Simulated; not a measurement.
# TaSe2 (P-3m1): notebook, part 2 of 2

Earlier steps stand in the parts before.

### 4 Band structure, PBEsol

File input.yaml:

```yaml
crystal:
  lattice:
    - [3.5098476785, 0.0, 0.0]
    - [-1.7549238393, 3.039617253, 0.0]
    - [0.0, 0.0, 6.59959885]
  atoms:
    - { symbol: Ta, position: [0.0, 0.0, 0.0] }
    - { symbol: Se, position: [0.3333333333, 0.6666666667, 0.24660727] }
    - { symbol: Se, position: [0.6666666667, 0.3333333333, 0.75339273] }
kpoints:
  mp_grid: { grid: [9, 9, 4] }
  band_path:
    path:
      - [0.0, 0.0, 0.0]
      - [0.5, 0.0, 0.0]
      - [0.3333333333, 0.3333333333, 0.0]
      - [0.0, 0.0, 0.0]
      - [0.0, 0.0, 0.5]
      - [0.5, 0.0, 0.5]
      - [0.3333333333, 0.3333333333, 0.5]
      - [0.0, 0.0, 0.5]
    npoints: 8
scf:
  occupations: { method: fermi_dirac, width: 0.05 }
hamiltonian:
  xc: pbesol
  pseudopotentials: { kind: all_electron, datasets: crystal }
output:
  forces: true
  stress: true
  eigenvalues: true
```

Potentials or basis: all-electron PAW datasets made for the crystal.

The run is started by

```sh
> dft run input.yaml --threads 2 --pin off --max-ram 8192MiB --backend cpu --events-out ev --progress --plain --runs-dir out
```

Standard output:

```text
Warning: RAYON_NUM_THREADS=2 ignored (pool sized by the plan → 2); use --threads N
hamiltonian.pseudopotentials.datasets: crystal makes datasets for this crystal and solves the spheres of its atoms anew in each pass: cutoff 400.0 eV, the density's 1600.0 eV; for an error of 0.50 meV an atom under PBE, 1.5 meV for the cell; an energy difference from a run of another recipe may be off by several times the error for the cell, under r2SCAN by more, where some 0.1 meV an atom stays at smaller errors; Se in spheres of 1.222 Å, 6 of its electrons in bands, 10 on its site; Ta in spheres of 1.376 Å, 27 of its electrons in bands; only band paths and densities of states list, in semicore columns, the levels of the semicore shells that are solved separately: 3d of Se
band count auto-derived: 26 (N_el = 39.0; filled up to band 20; 24 by the electrons, moments and atoms)
Engine: dft, x86_64-unknown-linux-gnu
Pseudopotentials: kind: all_electron
Pseudopotential: Ta, paw, valence charge 27, recommended cutoff 400 eV (normal), crystal/all_electron/pbesol/scalar/gaussian/Ta, Koelling and Harmon's equation, gaussian nucleus
Pseudopotential: Se, paw, valence charge 16, recommended cutoff 400 eV (normal), crystal/all_electron/pbesol/scalar/gaussian/Se, Koelling and Harmon's equation, gaussian nucleus
Functional definition: PBEsol
  exchange = pbesol_x
  correlation = pbesol_c
Crystal: 3 atoms, lattice volume = 70.408 Å³
Basis set: ecut = 400 eV, 1305 PW (Γ), exchange–correlation on 48×48×90 points (8 copies of the dense FFT grid, shifted against one another)
Bands: 26, of which v1, the nominal top of the filled ones, is band 20 counted from 1 (19 counted from 0)
Symmetry: 12 space group operations
Space group: P-3m1 (ITA 164), of the structure as read, at distance tolerance 4.1e-5 Å
k-points: 43 of 324
Non-local potential: Ta, projectors of the file, l = 0: 2, l = 1: 2, l = 2: 1, l = 3: 2
Non-local potential: Se, projectors of the file, l = 0: 1, l = 1: 1
PAW form: soft (Blöchl's): semilocal exchange-correlation on the pseudo side does not see the compensation charge
PAW one-centre angular grid: Ta, 590 points (default); XC on its mesh's 1823 points in the sphere
PAW one-centre angular grid: Se, 110 points (default); XC on its mesh's 1863 points in the sphere
Initial density: superposition of atomic densities (neutral atoms: chi_scale 0, normalization atom)
Initial wavefunctions: pseudopotential atomic-orbital guess
Functional: x = pbesol(κ = 0.804, μ = 0.12345679012345678), c = pbesol(β = 0.046)
iter 1 solved again at ethr=1.29e-2 eV; its pass at ethr=1.00e-1 eV (dr2=5.02e0 eV) is discarded
SCF iter   1: F=—  HF=-556608.602105 eV  |F-HF|=—  |Δ(HF+E_count)|=         —  Δρ=6.08e-2  dr2=4.81e0  ethr=1.29e-2  ⟨swp⟩=3.0  Hψ=5917  notcnv=0
preconditioner: auto → LDOS  [insulator: Δε(μ)=0.154 eV  Ē_g=15.689 eV  σ=0.050 eV  W_gap=0.58  n_scr=22 (ndim 8)  ℏωp=24.6 eV  f_vac=0.030  D(μ)=1.19/eV (n_scr^D=2)  ε∞_Penn≈3.5  β→1.0]
[... 16 lines left out ...]
Harris-Foulkes:  -556607.392045 eV  (|F-HF|=1.16e-10)
Internal energy: -556607.374839 eV  (E = F + TS)
E sigma→0 (E₀):  -556607.383442 eV
Entropy (-TS):   -0.017206 eV (-5.735 meV/atom)
Past the cutoff: the bands carry plane waves up to 1.75 times it, of which those up to 1.5 times it add -0.000447 eV an atom, each by itself; the spheres take 0.000358 eV an atom off the energy for waves past 1.75 times it
By the cutoff:   a pressure is off by up to 0.007 GPa (1.2 times the spheres' own share and the shells' term, over an atom's volume, and 0.004 GPa: a bound that held against runs at twice the plane waves)
Past the cutoffs: a stress includes 0.0005 GPa for waves and charges beyond them, in addition to the slope of what the spheres take
In the spheres:  the bands' charges fall short by 4.4e-7 e at most (sound up to 1e-3), those of shells solved beside the bands by 7.6e-8 e (sound up to 5e-4)
Fermi energy:    12.556844 eV
--- Per-component energies (eV) ---
  E_band       = -244.266493
  E_kinetic    = 458.960992
  E_local      = -10914.791006  (includes V_loc(G=0)·N_el)
  E_nonlocal   = -2748.506956
  E_hartree    = 5331.879094
  E_xc         = -254.703295
  E_vxc        = -312.617038  (∫ρ·V_xc dr)
  E_paw        = -571572.356842  (= ΣΔE_a)
  E_vpaw       = -27885.359354  (= ΣTr[D̂ρ^β])
  E_ewald      = -7402.144077
  E_smearing   = -0.017206  (= −TS)
  E_closure    = 30494.287252  (closes the sum)
  Σ components = -556607.392045   (vs F -556607.392045, Δ=0.00e0)
  The terms above E_closure are by the made datasets' own strengths, without shells solved beside the bands.
--- Forces (eV/Å), atoms counted from 1 ---
  atom   1  Ta    -0.00000000     0.00000000     0.00000000
  atom   2  Se     0.00000000     0.00000000     0.02606853
  atom   3  Se    -0.00000000    -0.00000000    -0.02606853
  max |Σ_I F_I| component: 3.47e-18 eV/Å
--- Stress (GPa, compression-positive) ---
       -3.417445       0.000000       0.000000
        0.000000      -3.417445       0.000000
        0.000000       0.000000      -0.870352
  P = ⅓ Tr σ = -2.5684 GPa (-25.684 kbar)
  It holds what live shells' own plane waves past their cutoff add
--- Band table (eV; the first three rows and the last of 43) ---
  k-point 0: bands = ["-56.1849", "-22.6507", "-22.6507", "-22.6248", "-8.0809", "-8.0629", "-8.0374", "-8.0374", "-8.0265", "-8.0210", "-8.0210", "-2.0899", "-0.7188", "6.2060", "9.3468", "9.3468", "11.2735", "12.4554", "12.4554", "12.4986", "12.7096", "12.7096", "16.4554"]
  k-point 1: bands = ["-56.1849", "-22.6507", "-22.6507", "-22.6248", "-8.0809", "-8.0629", "-8.0374", "-8.0374", "-8.0265", "-8.0210", "-8.0210", "-2.0170", "-0.8434", "6.5640", "9.3562", "9.3562", "10.2456", "12.4088", "12.4088", "12.7046", "12.7046", "13.0240", "16.5672"]
  k-point 2: bands = ["-56.1849", "-22.6507", "-22.6507", "-22.6248", "-8.0809", "-8.0629", "-8.0374", "-8.0374", "-8.0265", "-8.0210", "-8.0210", "-1.9275", "-0.9826", "7.0565", "9.3658", "9.3658", "9.3779", "12.3634", "12.3634", "12.6996", "12.6996", "13.2547", "16.6819"]
  k-point 42: bands = ["-56.1779", "-22.7726", "-22.7726", "-22.5825", "-8.0751", "-8.0686", "-8.0366", "-8.0366", "-8.0248", "-8.0248", "-8.0202", "-0.2692", "-0.2692", "7.4766", "7.6566", "7.6566", "9.0946", "9.3525", "9.3525", "13.8027", "13.8080", "13.8080", "17.0203"]
```

Wall time 71 s (2 threads of Intel Xeon at 2.50GHz (Skylake/Cascade Lake), shared host); peak memory 1.1 GiB.

Results:

```yaml
Free_energy: -556607.3920 eV
Pressure: -2.6 GPa
Largest_force: 0.026 eV/Å
Band_gap_along_the_path: none (metal or under the smearing width)
```

Forces on the atoms (eV/Å):
```
Ta   0.000  0.000  0.000
Se   0.000  0.000  0.026
Se   0.000  0.000 -0.026
```

Stress tensor (GPa, compression positive):
```
-3.42  0.00  0.00
 0.00 -3.42  0.00
 0.00  0.00 -0.87
```

Levels at the corners of the path, in eV from the Fermi level:
```tsv
point	band 17	band 18	band 19	band 20	band 21	band 22
Γ	-1.28	-0.10	-0.10	-0.06	0.15	0.15
M	-3.28	-3.02	-1.63	-0.87	2.09	2.58
K	-3.38	-3.38	-3.08	1.22	1.78	1.78
Γ	-1.28	-0.10	-0.10	-0.06	0.15	0.15
A	-3.18	-0.19	-0.19	0.14	0.14	0.70
L	-3.37	-2.14	-1.45	-1.16	2.09	2.58
H	-3.46	-3.20	-3.20	1.25	1.25	1.25
A	-3.18	-0.19	-0.19	0.14	0.14	0.70
```

Caveat: spin-orbit coupling is left out, which moves the levels of the heavy elements; this functional lacks dispersion, which binds the layers, so the pressure and a relaxed spacing across them are unreliable.

### 5 Band structure, PBEsol

Edit input.yaml of step 4 so:

```diff
@@ -26,3 +26,6 @@
   xc: pbesol
-  pseudopotentials: { kind: all_electron, datasets: crystal }
+  pseudopotentials:
+    kind: all_electron
+    lapw: { basis_error: 0.002 }
+    dirac_shells: { Se: ["3p"], Ta: ["4p", "4d"] }
 output:
```

Potentials or basis: all-electron LAPW, inner shells corrected to Dirac's equation.

The run is started by

```sh
> dft run input.yaml --threads 2 --pin off --max-ram 8192MiB --backend cpu --events-out ev --progress --plain --runs-dir out
```

Run time: 51 s. Hardware: 2 threads of Intel Xeon at 2.50GHz (Skylake/Cascade Lake), shared host; peak memory 0.54 GiB.

The run converged. Its results:

| Item | Value |
| --- | --- |
| Free energy | -557193.1092 eV |
| Pressure | -2.5 GPa |
| Largest force | 0.029 eV/Å |
| Band gap along the path | none (metal or under the smearing width) |

Forces in eV/Å, atoms in the order of the input:
```
Ta   0.000  0.000  0.000
Se   0.000  0.000  0.029
Se   0.000  0.000 -0.029
```

Stress tensor (GPa, compression positive):
```
-3.39  0.00  0.00
 0.00 -3.39  0.00
 0.00  0.00 -0.84
```

Levels at the corners of the path, in eV from the Fermi level:
```tsv
point	band 41	band 42	band 43	band 44	band 45	band 46	band 47	band 48	band 49	band 50
Γ	-3.21	-3.21	-1.28	-0.10	-0.10	-0.06	0.15	0.15	3.90	3.90
M	-4.46	-3.96	-3.28	-3.02	-1.63	-0.87	2.09	2.58	3.65	4.57
K	-4.84	-4.84	-3.38	-3.38	-3.08	1.22	1.78	1.78	3.58	3.58
Γ	-3.21	-3.21	-1.28	-0.10	-0.10	-0.06	0.15	0.15	3.90	3.90
A	-3.19	-3.19	-3.18	-0.19	-0.19	0.14	0.14	0.70	4.13	4.13
L	-4.85	-3.94	-3.37	-2.14	-1.45	-1.16	2.09	2.58	4.10	4.12
H	-4.90	-4.90	-3.46	-3.20	-3.20	1.25	1.25	1.25	4.46	4.46
A	-3.19	-3.19	-3.18	-0.19	-0.19	0.14	0.14	0.70	4.13	4.13
```

Caveat: spin-orbit coupling is left out, which moves the levels of the heavy elements; this functional lacks dispersion, which binds the layers, so the pressure and a relaxed spacing across them are unreliable.

### 6 Summary

```tsv
potentials or basis	cutoff (eV)	basis error allowed	pressure (GPa)	largest force (eV/Å)
all-electron LAPW, scalar-relativistic	271	0.002 eV/atom	-2.6	0.03
all-electron LAPW, non-relativistic	267	0.002 eV/atom	0.5	0.59
all-electron PAW datasets made for the crystal	400	-	-2.6	0.03
all-electron LAPW, inner shells corrected to Dirac's equation	271	0.002 eV/atom	-2.5	0.03
```

Alike in all rows: task band structure; level PBEsol; no spin polarisation; cell as given; k mesh 9 × 9 × 4; smearing fermi-dirac 0.05 eV.

Caveats: spin-orbit coupling is left out, which moves the levels of the heavy elements; this functional lacks dispersion, which binds the layers, so the pressure and a relaxed spacing across them are unreliable; relativity is left out, which matters for the heavier elements (some runs).

Compare energies only between runs with the same functional and basis.
